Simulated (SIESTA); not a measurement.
## HoSb under changes of volume

One of the cells (29.369 Å³/atom); the others are scaled copies at fixed shape and fractional positions:

```
CELL_PARAMETERS angstrom
0.00000 3.08530 3.08530
3.08530 0.00000 3.08530
3.08530 3.08530 0.00000
ATOMIC_POSITIONS crystal
Ho 0.00000 0.00000 0.00000
Sb 0.50000 0.50000 0.50000
```

| Item | Value |
| --- | --- |
| Program | SIESTA 5.4.2 |
| Functional | PBE |
| Potentials or basis | PseudoDojo 0.4 standard with PseudoDojo 3+ lanthanides (4f in the core) (PBE files) |
| Basis | DZP (energy shift 0.002 Ry) |
| Grid cutoff | 800 Ry |
| Energy shift | 0.002 Ry |
| k mesh | 8 × 8 × 8 |
| Occupations | fermi-dirac, width 0.05 eV |
| Spin | collinear spin, ferromagnetic start |
| Starting moments | [4.0, 0.0] μB |

| volume (Å³/atom) | energy over the lowest point (meV/atom) | pressure (GPa) |
| --- | --- | --- |
| 27.066 | 40.12 | 6.1 |
| 27.642 | ? | ? |
| 28.217 | 8.86 | 2.7 |
| 29.369 | 0.00 | -0.1 |
| 29.945 | 2.53 | -1.3 |
| 30.521 | 9.08 | -2.3 |

**Question.** What does the run at 27.642 Å³/atom give?

**Answer.** Energy over the lowest point 21.39 meV/atom; pressure 4.3 GPa.

Worked out: A Birch-Murnaghan fit of order 3 (a polynomial in V^(-2/3)) to the other rows has its minimum at 29.32 Å³/atom with B0 = V·E''(V) = 64 GPa and B' = 4.7. It gives 21.36 meV/atom at 27.642 Å³/atom, against the run's 21.39, and -dE/dV = 4.3 GPa, against 4.3.

Energies are extrapolated to zero smearing.

Caveats: the magnetic or orbital state may not be the lowest; semicore shells carry a single zeta, which can move pressures by several GPa and volumes by a few percent; the basis of atomic orbitals isn't converged, which shifts pressures, moduli and gaps.

Cost: 6 timed runs behind this (PBE single point; inputs of 2 atoms) took 2.6 to 2.9 min of wall time each (median 2.8 min), on one thread of Arm Neoverse V1. Launch command of the longest: `siesta < HoSb.fdf > HoSb.out 2>&1`. The hosts were shared with other jobs.
